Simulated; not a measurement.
Crystal: NiO2.

```
CELL_PARAMETERS angstrom
2.43770 -1.40705 0.00000
2.43770 1.40705 0.00000
-1.60732 0.00000 4.52531
ATOMIC_POSITIONS crystal
Ni 0.00000 0.00000 0.00000
O 0.73800 0.73800 0.23100
O 0.26200 0.26200 0.76900
```

Base run:

```yaml
Program: an electronic-structure code
Functional: r2SCAN
Potentials_or_basis: built-in PAW
Cutoff: "500 eV (not typed: the program's choice for these potentials)"
k_mesh: 8 × 8 × 4
Occupations: gaussian, width 0.05 eV
Spin: collinear spin, ferromagnetic start
Starting_moments: "[1.0, 0.0, 0.0] μB"
Hubbard_terms: Ni d U = 5 eV
```

Its results: band gap on the k mesh none (metal or under the smearing width); pressure -5.5 GPa; net moment 0.00 μB per cell; site moments Ni +1.03; O -0.50 μB; largest force 1.321 eV/Å.

Q: The run is repeated on the same cell with these changes: hubbard terms from Ni d U = 5 eV to Ni d U = 7 eV. What comes out?

A: Band gap on the k mesh none (metal or under the smearing width); pressure 2.6 GPa; net moment 0.00 μB per cell; site moments Ni +1.28; O -0.62 μB; largest force 0.755 eV/Å.

Caveats: the magnetic or orbital state may not be the lowest; the PAW data sets come from PBE, with cores solved anew for the run's functional, which leaves a small shift of forces and pressure; the starting moments weren't kept; forces of over 1 eV/Å show positions far from the minimum, so gaps and moduli don't describe the material at rest (some runs).

Of two timed runs behind this (r2SCAN+U single point; inputs of 3 atoms), the shorter took 43 s of wall time and the longer 1.9 min, on 2 threads of Arm Neoverse V2. Launch command: `dft run input.yaml --threads 2 --pin off --max-ram 5632MiB --backend cpu --events-out ev --progress --plain --runs-dir out`. The hosts were shared, so the times are rough. The program was a development build.
